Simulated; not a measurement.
## Energy landscape near a ScCu structure

Level of theory: DFT PBEsol, scalar-relativistic, plane waves, PAW.

Cutoff 420 eV; k points 12×12×12 on the computed 2-atom cell (Γ-centred); Gaussian smearing, width 0.10 eV; no spin polarisation.

Reference cell:

```yaml
crystal:
  lattice:
    - [3.25600, 0.00000, 0.00000]
    - [0.00000, 3.25600, 0.00000]
    - [0.00000, 0.00000, 3.25600]
  atoms:
    - { symbol: Sc, position: [0.50000, 0.50000, 0.50000] }
    - { symbol: Cu, position: [0.00000, 0.00000, 0.00000] }
```

Each variant moves atoms of this cell by the vectors given, if any (Å), and then applies a symmetric strain (tensor components, Cartesian axes). The reference cell isn't relaxed at this level. Energies are per atom at zero smearing, counted from the lowest variant. Pressure is positive in compression.

1. strain (xx yy zz yz xz xy, %) 4.03 3.99 4.45 0.45 -0.50 0.36; moves: Sc1 (-0.038, 0.038, 0.026); Cu2 (0.038, -0.038, -0.026)
2. no strain; moves: Cu2 (0.000, 0.150, 0.000)
3. strain (xx yy zz yz xz xy, %) -2.60 0.40 0.40 -1.93 0.99 0.99; moves: Sc1 (0.052, 0.061, 0.061); Cu2 (-0.052, -0.061, -0.061)
4. strain (xx yy zz yz xz xy, %) 3.76 3.76 1.16 -3.74 3.74 4.00; moves: Sc1 (-0.035, 0.035, 0.035); Cu2 (0.035, -0.035, -0.035)
5. strain (xx yy zz yz xz xy, %) 3.99 1.29 1.29 2.00 -1.28 1.28; moves: Sc1 (0.174, -0.127, 0.127); Cu2 (-0.174, 0.127, -0.127)

(1) Order the variants by energy, lowest first.

(2) Order them by pressure, highest first.

## Answers

(1) 2 (0.0 meV/atom), 3 (20.1 meV/atom), 4 (105.2 meV/atom), 1 (105.3 meV/atom), 5 (270.9 meV/atom). Neighbours within 1 meV/atom are level.

(2) 3 (-1.16 GPa), 5 (-2.04 GPa), 2 (-3.44 GPa), 4 (-8.29 GPa), 1 (-11.28 GPa).

Run times: 5 timed runs behind this (PBEsol single point; inputs of 2 atoms) needed 5.9 to 25 s of wall time each (median 14 s), on one thread (processor not recorded). Launch command: `dft run input.yaml --threads 1 --pin off --max-ram 1331MiB --backend cpu --events-out ev --progress --plain --runs-dir out`. The program was a development build.
